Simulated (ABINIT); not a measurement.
**Cu3Pd: single point with PBE**

Cu3Pd:

```xyz
4
Lattice="3.6900 0.0000 0.0000 0.0000 3.6900 0.0000 0.0000 0.0000 3.6900" Properties=species:S:1:pos:R:3 pbc="T T T"
Pd    0.0000    0.0000    0.0000
Cu    1.8450    1.8450    0.0000
Cu    1.8450    0.0000    1.8450
Cu    0.0000    1.8450    1.8450
```

```json
{
  "Program": "ABINIT 10.8.3 (patched build)",
  "Task": "single point",
  "Functional": "PBE",
  "Potentials or basis": "JTH PAW PBE v2.0",
  "Cutoff": "707 eV",
  "k mesh": "7 × 7 × 7",
  "Occupations": "fermi-dirac, width 0.05 eV",
  "Spin": "no spin polarisation"
}
```

* Pressure: 3.7 GPa
* Band gap on the k mesh: none (metal or under the smearing width)
* Valence electrons inside the program's atomic spheres: Pd 17.04; Cu 17.37

Levels at points of the mesh, in eV from the Fermi level:
| k point | band 33 | band 34 | band 35 | band 36 | band 37 | band 38 | band 39 | band 40 | band 41 | band 42 |
| --- | --- | --- | --- | --- | --- | --- | --- | --- | --- | --- |
| (0.00, 0.00, 0.00) | -0.85 | -0.85 | -0.42 | -0.42 | -0.42 | 2.05 | 2.05 | 2.05 | 8.25 | 8.28 |

Wall time 2.8 min on 1 thread of Arm Neoverse V1, with other jobs on the host, peak memory 0.18 GiB.
